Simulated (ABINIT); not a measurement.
# HfPbO3 (Pm-3m) in ABINIT: notebook, part 2 of 2

ABINIT 10.8.3 (patched build). The steps go on from the part before.

### Step 3. Single point, PBEsol

File run.abi:

```
pp_dirpath "./"
pseudos "Pb.upf, Hf.upf, O.upf"

acell 3*1.0
rprim
     7.8527210061     0.0000000000     0.0000000000
     0.0000000000     7.8527210061     0.0000000000
     0.0000000000     0.0000000000     7.8527210061
ntypat 3
znucl 82 72 8
natom 5
typat 1 2 3 3 3
xred
     0.0000000000     0.0000000000     0.0000000000
     0.5000000000     0.5000000000     0.5000000000
     0.5000000000     0.5000000000     0.0000000000
     0.5000000000     0.0000000000     0.5000000000
     0.0000000000     0.5000000000     0.5000000000

ecut 36.0

kptopt 1
ngkpt 5 5 5
nshiftk 1
shiftk 0.0 0.0 0.0

ixc -116133

nband 27
occopt 3
tsmear 0.00183747

nstep 100
tolvrs 1.0e-10

iomode 3
prtwf 0
prtden 0
prteig 0
prtebands 0
enunit 2
```

Potentials or basis: PseudoDojo NC SR PBEsol v0.4.1 standard.

Run with:

```console
abinit run.abi > log 2>&1
```

run.abo:

```text
.Version 10.8.3 of ABINIT
 Symmetries : space group Pm -3 m (#221); Bravais cP (primitive cubic)
================================================================================
 Values of the parameters that define the memory need of the present run
     intxc =       0    ionmov =       0      iscf =       7    lmnmax =       8
     lnmax =       8     mgfft =      45  mpssoang =       4    mqgrid =    3001
     natom =       5  nloc_mem =       1    nspden =       1   nspinor =       1
    nsppol =       1      nsym =      48    n1xccc =    2501    ntypat =       3
    occopt =       3   xclevel =       2
       mpw =        5013          nfft =       91125          nkpt =          10
================================================================================
================================================================================

--------------------------------------------------------------------------------
------------- Echo of variables that govern the present computation ------------
--------------------------------------------------------------------------------
 -outvars: echo values of preprocessed input variables --------
            acell      1.0000000000E+00  1.0000000000E+00  1.0000000000E+00 Bohr
              amu      2.07200000E+02  1.78490000E+02  1.59994000E+01
             ecut      3.60000000E+01 Hartree
           enunit           2
              ixc     -116133
         kptrlatt        5    0    0      0    5    0      0    0    5
          kptrlen      3.92636050E+01
            natom           5
            nband          27
            ngfft          45      45      45
             nkpt          10
            nstep         100
             nsym          48
           ntypat           3
           occopt           3
           prtden           0
        prtebands           0
           prteig           0
            prtwf           0
            rprim      7.8527210061E+00  0.0000000000E+00  0.0000000000E+00
                       0.0000000000E+00  7.8527210061E+00  0.0000000000E+00
                       0.0000000000E+00  0.0000000000E+00  7.8527210061E+00
          spgroup         221
           tolvrs      1.00000000E-10
           tsmear      1.83747000E-03 Hartree
            typat      1  2  3  3  3
           xangst      0.0000000000E+00  0.0000000000E+00  0.0000000000E+00
                       2.0777404986E+00  2.0777404986E+00  2.0777404986E+00
                       2.0777404986E+00  2.0777404986E+00  0.0000000000E+00
                       2.0777404986E+00  0.0000000000E+00  2.0777404986E+00
                       0.0000000000E+00  2.0777404986E+00  2.0777404986E+00
            xcart      0.0000000000E+00  0.0000000000E+00  0.0000000000E+00
                       3.9263605031E+00  3.9263605031E+00  3.9263605031E+00
                       3.9263605031E+00  3.9263605031E+00  0.0000000000E+00
                       3.9263605031E+00  0.0000000000E+00  3.9263605031E+00
                       0.0000000000E+00  3.9263605031E+00  3.9263605031E+00
             xred      0.0000000000E+00  0.0000000000E+00  0.0000000000E+00
                       5.0000000000E-01  5.0000000000E-01  5.0000000000E-01
                       5.0000000000E-01  5.0000000000E-01  0.0000000000E+00
                       5.0000000000E-01  0.0000000000E+00  5.0000000000E-01
                       0.0000000000E+00  5.0000000000E-01  5.0000000000E-01
            znucl       82.00000   72.00000    8.00000

================================================================================

 chkinp: Checking input parameters for consistency.

================================================================================
== DATASET  1 ==================================================================

[... 121 lines left out ...]
    5       0.000000000000      0.000000000000      0.000000000000

 cartesian coordinates (angstrom) at end:
    1      0.00000000000000     0.00000000000000     0.00000000000000
    2      2.07774049859414     2.07774049859414     2.07774049859414
    3      2.07774049859414     2.07774049859414     0.00000000000000
    4      2.07774049859414     0.00000000000000     2.07774049859414
    5      0.00000000000000     2.07774049859414     2.07774049859414

 cartesian forces (hartree/bohr) at end:
    1     -0.00000000000000    -0.00000000000000    -0.00000000000000
    2     -0.00000000000000    -0.00000000000000    -0.00000000000000
    3     -0.00000000000000    -0.00000000000000    -0.00000000000000
    4     -0.00000000000000    -0.00000000000000    -0.00000000000000
    5     -0.00000000000000    -0.00000000000000    -0.00000000000000
 frms,max,avg= 0.0000000E+00 0.0000000E+00   0.000E+00  0.000E+00  0.000E+00 h/b

 cartesian forces (eV/Angstrom) at end:
    1     -0.00000000000000    -0.00000000000000    -0.00000000000000
    2     -0.00000000000000    -0.00000000000000    -0.00000000000000
    3     -0.00000000000000    -0.00000000000000    -0.00000000000000
    4     -0.00000000000000    -0.00000000000000    -0.00000000000000
    5     -0.00000000000000    -0.00000000000000    -0.00000000000000
 frms,max,avg= 0.0000000E+00 0.0000000E+00   0.000E+00  0.000E+00  0.000E+00 e/A
 length scales=  1.000000000000  1.000000000000  1.000000000000 bohr
              =  0.529177210544  0.529177210544  0.529177210544 angstroms
 Fermi (or HOMO) energy (hartree) =   0.22662   Average Vxc (hartree)=  -0.42371
 Eigenvalues (hartree) for nkpt=  10  k points:
 kpt#   1, nband= 27, wtk=  0.00800, kpt=  0.0000  0.0000  0.0000 (reduced coord)
  -2.02317   -0.87567   -0.87567   -0.87567   -0.44546   -0.42048   -0.42048   -0.39597
  -0.39597   -0.39597   -0.39008   -0.39008   -0.05148    0.07790    0.07790    0.07790
   0.14145    0.14145    0.14145    0.15983    0.15983    0.15983    0.33014    0.33014
   0.33014    0.41256    0.41256
      occupation numbers for kpt#   1
   2.00000    2.00000    2.00000    2.00000    2.00000    2.00000    2.00000    2.00000
   2.00000    2.00000    2.00000    2.00000    2.00000    2.00000    2.00000    2.00000
   2.00000    2.00000    2.00000    2.00000    2.00000    2.00000    0.00000    0.00000
   0.00000    0.00000    0.00000
 prteigrs : prtvol=0 or 1, do not print more k-points.

 Fermi (or HOMO) energy (eV) =   6.16656   Average Vxc (eV)= -11.52963
 Eigenvalues (   eV  ) for nkpt=  10  k points:
 kpt#   1, nband= 27, wtk=  0.00800, kpt=  0.0000  0.0000  0.0000 (reduced coord)
 -55.05317  -23.82830  -23.82830  -23.82830  -12.12167  -11.44180  -11.44180  -10.77488
 -10.77488  -10.77488  -10.61461  -10.61461   -1.40084    2.11967    2.11967    2.11967
   3.84906    3.84906    3.84906    4.34925    4.34925    4.34925    8.98370    8.98370
   8.98370   11.22635   11.22635
 prteigrs : prtvol=0 or 1, do not print more k-points.

--- !EnergyTerms
iteration_state     : {dtset: 1, }
comment             : Components of total free energy in Hartree
kinetic             :  8.19655139414303E+01
hartree             :  3.06729833491390E+01
xc                  : -4.63412809324608E+01
Ewald energy        : -1.27434682425874E+02
psp_core            :  7.72388725355553E+00
local_psp           : -1.03435491555901E+02
non_local_psp       : -1.94812645310016E+01
internal            : -1.76330334901112E+02
'-kT*entropy'       : -2.11461306787583E-15
total_energy        : -1.76330334901112E+02
total_energy_eV     : -4.79819284987735E+03
band_energy         : -1.39948122328064E+01
...

 Cartesian components of stress tensor (hartree/bohr^3)
  sigma(1 1)=  2.23597773E-04  sigma(3 2)=  0.00000000E+00
  sigma(2 2)=  2.23597773E-04  sigma(3 1)=  0.00000000E+00
  sigma(3 3)=  2.23597773E-04  sigma(2 1)=  0.00000000E+00

-Cartesian components of stress tensor (GPa)         [Pressure= -6.5785E+00 GPa]
- sigma(1 1)=  6.57847360E+00  sigma(3 2)=  0.00000000E+00
- sigma(2 2)=  6.57847360E+00  sigma(3 1)=  0.00000000E+00
- sigma(3 3)=  6.57847360E+00  sigma(2 1)=  0.00000000E+00

== END DATASET(S) ==============================================================
================================================================================

 -outvars: echo values of variables after computation  --------
            acell      1.0000000000E+00  1.0000000000E+00  1.0000000000E+00 Bohr
           etotal     -1.7633033490E+02
            fcart     -0.0000000000E+00 -0.0000000000E+00 -0.0000000000E+00
                      -0.0000000000E+00 -0.0000000000E+00 -0.0000000000E+00
                      -0.0000000000E+00 -0.0000000000E+00 -0.0000000000E+00
                      -0.0000000000E+00 -0.0000000000E+00 -0.0000000000E+00
                      -0.0000000000E+00 -0.0000000000E+00 -0.0000000000E+00
            rprim      7.8527210061E+00  0.0000000000E+00  0.0000000000E+00
                       0.0000000000E+00  7.8527210061E+00  0.0000000000E+00
                       0.0000000000E+00  0.0000000000E+00  7.8527210061E+00
           strten      2.2359777277E-04  2.2359777277E-04  2.2359777277E-04
                       0.0000000000E+00  0.0000000000E+00  0.0000000000E+00
           xangst      0.0000000000E+00  0.0000000000E+00  0.0000000000E+00
                       2.0777404986E+00  2.0777404986E+00  2.0777404986E+00
                       2.0777404986E+00  2.0777404986E+00  0.0000000000E+00
                       2.0777404986E+00  0.0000000000E+00  2.0777404986E+00
                       0.0000000000E+00  2.0777404986E+00  2.0777404986E+00
             xred      0.0000000000E+00  0.0000000000E+00  0.0000000000E+00
                       5.0000000000E-01  5.0000000000E-01  5.0000000000E-01
                       5.0000000000E-01  5.0000000000E-01  0.0000000000E+00
                       5.0000000000E-01  0.0000000000E+00  5.0000000000E-01
                       0.0000000000E+00  5.0000000000E-01  5.0000000000E-01
 Calculation completed.
```

Hardware: 1 thread of Intel Xeon Platinum 8375C at 2.90GHz (Ice Lake), shared host.

What came out:

* Free energy: -4798.1928 eV
* Pressure: -6.6 GPa
* Band gap on the k mesh: 2.85 eV, indirect (least direct gap 3.06 eV)
* Valence electrons inside the program's atomic spheres: Pb 10.05; Hf 8.34; O 6.18

Caveat: the cutoff is short for stress, so the pressure is rough; spin-orbit coupling is left out, which as a rule narrows the gap of such compounds by several tenths of an eV; an odd mesh through Γ misses points on the zone boundary, where band edges often lie. PBEsol gaps usually lie below the measured ones, often by a third to a half.
